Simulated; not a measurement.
The system is CdO2.

```
CELL_PARAMETERS angstrom
3.47623 0.00000 0.00000
-1.73811 3.01050 0.00000
0.00000 0.00000 4.14808
ATOMIC_POSITIONS crystal
Cd 0.00000 0.00000 0.00000
O 0.33333 0.66667 0.24422
O 0.66667 0.33333 0.75578
```

The cell comes from a database or a generator and needn't be the stable form of this composition.

```yaml
Program: an electronic-structure code
Task: relaxation of cell and atoms
Functional: PBEsol
Dispersion: D3(BJ)
Potentials_or_basis: built-in PAW
Cutoff: "420 eV (not typed: the program's choice for these potentials)"
k_mesh: 9 × 9 × 7
Occupations: fermi-dirac, width 0.05 eV
Spin: no spin polarisation
```

At the start: volume 14.47 Å³/atom.

Question: How do energy, volume and symmetry change on relaxing?

Answer: It ends after 10 steps and the volume is 11.39 Å³/atom (-21.3 %); space group P-3m1 (No. 164, to 0.05 Å).

The path:
| step | energy change (eV) | largest force (eV/Å) | volume (Å³) |
| --- | --- | --- | --- |
| 1 | 0.0000 | 0.3156 | 43.41 |
| 2 | -0.2821 | 0.0900 | 38.67 |
| 3 | -0.4011 | 0.1638 | 35.58 |
| 4 | -0.4309 | 0.0754 | 33.72 |
| 5 | -0.4333 | 0.0520 | 34.42 |
| 6 | -0.4335 | 0.0274 | 34.45 |
| 7 | -0.4337 | 0.0005 | 34.41 |
| 8 | -0.4214 | 0.0002 | 34.41 |
| 9 | -0.4230 | 0.0003 | 34.18 |
| 10 | -0.4219 | 0.0003 | 34.18 |

Final structure:
```
Cd O
1.0
     3.33729    0.00000    0.00000
    -1.66865    2.89018    0.00000
     0.00000    0.00000    3.54398
Cd O
1 2
Cartesian
  0.0000 0.0000 0.0000
  0.0000 1.9268 1.0106
  1.6686 0.9634 2.5334
```

Caveat: the volume moved by over 15 %; the plane-wave basis is chosen anew once the cell has moved, so the energies of steps on either side of that aren't comparable; the pressure holds a Pulay correction of +0.8 GPa for the finite cutoff; pairwise dispersion overbinds metals, which lowers pressure and volume; the PAW data sets come from PBE, with cores solved anew for the run's functional, which leaves a small shift of forces and pressure.

The PBEsol+D3(BJ) cell relaxation behind this (3 atoms in its input) took 34 s of wall time on 2 threads of Intel Xeon at 2.5 GHz (Skylake/Cascade Lake), with a peak memory of 0.41 GiB. Launch command: `dft run input.yaml --threads 2 --pin off --max-ram 5632MiB --backend cpu --events-out ev --progress --plain --runs-dir out`. The host was shared, so the time is rough. The program was a development build.
